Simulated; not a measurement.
Kick test of a cell of TaW

It was relaxed at this level from a Materials Project cell.

Theory: DFT PBE, scalar-relativistic, plane waves, PAW. Plane waves to 420 eV, a k mesh through Γ of 20×20×12 on the computed 2-atom cell and Gaussian smearing (0.10 eV); no spin polarisation.

The cell below (2 atoms, space group Cmmm (No. 65)) is relaxed within its symmetry.

```
Ta W
1.0
     1.61821   -2.31238    0.00000
     1.61821    2.31238    0.00000
     0.00000    0.00000    4.54845
Ta W
1 1
Direct
  0.00000 0.00000 0.00000
  0.50000 0.50000 0.50000
```

For the test a repeat of it with 8 atoms (edges 2.82, 5.38, 9.10 Å) was strained at random (σ = 1.5 % a component), the atoms were moved at random (σ = 0.05 Å), and all was relaxed again on a coarse 8×4×4 mesh (in the run’s order of axes) with 0.20 eV smearing, with no symmetry imposed.

These runs have no spin–orbit coupling, which can matter for Ta and W.

Q: What happens?

A: It returns, within 1 meV/atom of the unmoved cell on that mesh and with the same symmetry when read at 0.1 Å (P2/m at 0.01 Å, so small strains and shifts remain). So it is stable against the distortions that fit this cell and that this random move excites. Modes that don't fit the cell aren't tested.

Wall time of the runs, where recorded: PBE single point (8 atoms), 39 s; PBE cell relaxation (2 runs, 2 to 8 atoms), 5.4 to 7.5 min each. They ran on one thread of Intel Xeon at 2.5 GHz (Skylake/Cascade Lake). The times give a sense of scale, and aren't a controlled comparison. The hosts were shared with other jobs. The program was a development build.
